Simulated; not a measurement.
**Mg vacancy in MgO**

Level of theory: PBE, collinear spin, scalar-relativistic; plane waves to 420 eV (PAW set soft_2), k-mesh 2×2×2 shifted by half a step.

The relaxed host crystal (Kohn–Sham gap 4.46 eV over the whole zone):

```
CELL_PARAMETERS angstrom
0.00000 2.12679 2.12679
2.12679 0.00000 2.12679
2.12679 2.12679 0.00000
ATOMIC_POSITIONS crystal
Mg 0.00000 0.00000 0.00000
O 0.50000 0.50000 0.50000
```

Supercell of 32 atoms, rows of the matrix [[-1,3,-1],[3,-1,-1],[-1,-1,-1]] times the cell vectors; Mg vacancy at (0.000, 0.000, 0.000) in fractions of the cell above. Atoms are relaxed at the host's cell, from a start shaken by 0.03 Å near the defect; charged cells sit in a uniform background.

Task: How does the lattice relax around the defect, and where do the electrons go?

Result: Distances from the empty Mg site (Å), by shell of the perfect crystal:

| shell | perfect crystal | charge 0 | charge -1 | charge -2 |
| --- | --- | --- | --- | --- |
| 6 O | 2.13 | 2.23 | 2.24 | 2.25 |

| charge | moment of the cell (μB) | gap of the cell on the mesh (eV) | carriers |
| --- | --- | --- | --- |
| 0 | 2.00 | 0.02 | in a band of the host or near its edge |
| -1 | 1.00 | 0.00 | in a band of the host or near its edge |
| -2 | 0.00 | 5.70 | none in the bands |

On this mesh the host's own supercell has a gap of 5.90 eV.

At charges 0 and -1 a carrier lies in a band of the host or at its edge (levels aligned by the semicore states), so it isn't shown to be bound to the defect (semilocal functionals spread carriers too far and can miss a bound one), and no level is taken from those states.

No formation energy is given, since the neutral cell holds a carrier in a band.

Relaxed cell at charge -2:

```
MgO V_Mg charge -2
1.0
     4.2536   -4.2536    4.2536
    -4.2536    4.2536    4.2536
    -4.2536   -4.2536   -4.2536
Mg O
15 16
Direct
  0.4951 0.7496 0.7554
  0.7502 0.7496 0.5003
  0.0053 0.9945 0.0003
  0.2502 0.9945 0.7554
  0.0053 0.7496 0.2452
  0.7502 0.2496 0.0003
  0.4951 0.9945 0.4901
  0.7401 0.9945 0.2452
  0.0053 0.2598 0.7554
  0.4951 0.5047 0.0003
  0.2502 0.2496 0.5003
  0.7604 0.5047 0.7554
  0.4951 0.2394 0.2452
  0.0053 0.5047 0.5105
  0.2502 0.5047 0.2452
  0.2502 0.0136 0.2643
  0.5143 0.0136 0.0003
  0.7502 0.9996 0.7503
  0.0002 0.2496 0.2503
  0.2502 0.2496 0.0003
  0.0002 0.9996 0.5003
  0.7502 0.4996 0.2503
  0.5002 0.2496 0.7503
  0.7502 0.2496 0.5003
  0.9862 0.4855 0.0003
  0.5143 0.7496 0.2643
  0.2502 0.4856 0.7363
  0.7502 0.7496 0.0003
  0.5002 0.4996 0.5003
  0.9862 0.7496 0.7363
  0.2502 0.7496 0.5003
```

Caveats: at charge -2: net starting moment lost; semilocal functionals make gaps too small, which shifts levels too; small supercell, so energies and levels can be off by tenths of an eV; one random start near the defect, so other minima are possible.

Time and hardware: 7 of the runs behind this needed 0.65 to 93 s of wall time each (median 4.3 s), on 8 threads of Arm Neoverse V1. Among them: PBE cell relaxation (2 atoms), 1.8 s; PBE single point (32 atoms), 1.9 s; PBE phonon run, 4.3 s; PBE relaxation (3 runs, 31 atoms), 45 to 93 s each. Launch command: `dft run input.yaml --threads 8 --pin off --max-ram 16384MiB --backend cpu --events-out ev --progress --plain --runs-dir out`. The times give a sense of scale, and aren't a controlled comparison. The machines were shared, and the program was a development build.
